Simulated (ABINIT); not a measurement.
Crystal: HgS.

```xyz
2
Lattice="0.0000 2.9259 2.9259 2.9259 0.0000 2.9259 2.9259 2.9259 0.0000" Properties=species:S:1:pos:R:3 pbc="T T T"
Hg    0.0000    0.0000    0.0000
S     4.3888    4.3888    4.3888
```

Measurements of this composition are mostly on another form, of space group No. 152.

Base run:

* Program: ABINIT 10.8.3 (patched build)
* Functional: SOGGA
* Potentials or basis: JTH PAW PBE v2.0
* Cutoff: 544 eV
* k mesh: 8 × 8 × 8
* Occupations: fermi-dirac, width 0.05 eV
* Spin: no spin polarisation

Its results: band gap on the k mesh none (metal or under the smearing width); pressure 0.1 GPa.

Q: After a change of settings the same cell gave: band gap on the k mesh none (metal or under the smearing width); pressure 4.7 GPa. Which change was it?
A. functional from SOGGA to PBEsol; k mesh from 8 × 8 × 8 to 10 × 10 × 10
B. functional from SOGGA to BP86
C. functional from SOGGA to BLYP; potentials or basis from JTH PAW PBE v2.0 to PseudoDojo NC SR PBE v0.4.1 standard; cutoff from 544 eV to 898 eV; valence electrons from 18 to 26
D. functional from SOGGA to PBEsol; potentials or basis from JTH PAW PBE v2.0 to PseudoDojo NC SR PBEsol v0.4.1 standard; cutoff from 544 eV to 898 eV; valence electrons from 18 to 26

A: B.

Caveats: the PAW data sets were made with another functional, which shifts forces and pressure a little; spin-orbit coupling is left out, which moves the levels of the heavy elements.

Runs at the PBE level aren't shown here.

Cost: 9 timed runs behind this (inputs of 2 atoms) needed 88 s to 4.6 min of wall time each (median 2.8 min), on one thread of Arm Neoverse V1. Of these: PBEsol single point, 88 s; SOGGA band structure, 1.8 min; RPBE band structure, 1.9 min; BP86 band structure, 2.4 min; BLYP band structure, 3.6 min; PBEsol band structure, 4.6 min. Launch command: `abinit run.abi > log 2>&1`. This isn't a like-for-like benchmark. The hosts were shared with other jobs, which can slow a run.
